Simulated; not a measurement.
# CaO with a Ca vacancy — gradients around a point defect

Defect: a Ca vacancy, cell charge -2, 53 atoms; a supercell of CaO (rock salt type, Fm-3m) built from a structure deposited in the COD, with the ions relaxed around the defect (PBE).

Space group Fm-3m (No. 225); a = 14.4390 Å.

| site | Wyckoff | site symmetry | x | y | z |
| --- | --- | --- | --- | --- | --- |
| Ca1 | 48h | m.m2 | 0.1629 | 0.1629 | 0.0000 |
| Ca4 | 32f | .3m | 0.3338 | 0.1662 | 0.1662 |
| Ca14 | 24e | 4m.m | 0.5000 | 0.5000 | 0.3341 |
| O27 | 32f | .3m | 0.1668 | 0.1668 | 0.1668 |
| O29 | 24e | 4m.m | 0.5000 | 0.5000 | 0.1789 |
| O31 | 48i | m.m2 | 0.5000 | 0.3330 | 0.3330 |
| O40 | 4b | m-3m | 0.5000 | 0.5000 | 0.5000 |

One atom of each set is listed; the run and its k-mesh use a cell of 53 atoms with edges of 10.21, 10.21, 10.21 Å.

The vacancy sits at fractional position (0.0000, 0.0000, 0.0000).

Method: Kohn–Sham DFT, PBE, plane waves and PAW, scalar-relativistic, 420 eV cutoff, Γ-centred 2×2×2 k-points, Fermi–Dirac smearing 0.01 eV, cell charge -2.

V_zz is the principal component of the electric field gradient with the largest magnitude, η = (V_xx − V_yy)/V_zz and C_Q = eQV_zz/h.

Moments used: Q(17O) = -25.58 mb; Q(43Ca) = -40.80 mb.

Problem. What gradients do the nuclei at and around the defect feel?

Solution. The run is not spin-polarised.

| site | atoms alike | distance (Å) | to the next image (Å) | V_zz (10²¹ V/m²) | η | C_Q (MHz) |
| --- | --- | --- | --- | --- | --- | --- |
| O29 | 6 | 2.58 | 8.58 | -1.49 | 0.00 | 0.923 |
| Ca1 | 12 | 3.33 | 6.88 | -1.11 | 0.05 | 1.10 |
| O27 | 8 | 4.17 | 7.22 | 0.16 | 0.00 | -0.100 |
| Ca14 | 6 | 4.82 | 7.61 | -2.43 | 0.00 | 2.40 |
| O31 | 12 | 5.38 | 5.38 | -0.40 | 0.48 | 0.245 |
| Ca4 | 8 | 5.89 | 5.89 | 0.13 | 0.00 | -0.131 |
| O40 | 1 | 7.22 | 7.22 | 0.00 | – | 0 |

In the pure host every site is cubic and has no gradient, so all of these come from the defect and its images.

The defect repeats with the cell of 53 atoms, so it feels its images. O31, Ca4 and O40 lie about as near to a second image as to the first, so V_zz and η there (zeros too) aren't those beside a lone defect. A uniform background compensates the cell's charge.

Timing: the run behind this (53 atoms in its input) needed 3.2 min (wall time) on one thread of Arm Neoverse V1, with a peak memory of 1.6 GiB. Command: `dft run input.yaml --threads 1 --pin off --max-ram 3072MiB --backend cpu --events-out ev --progress --plain --runs-dir out`. The machine was shared with other jobs. The program was a development build.
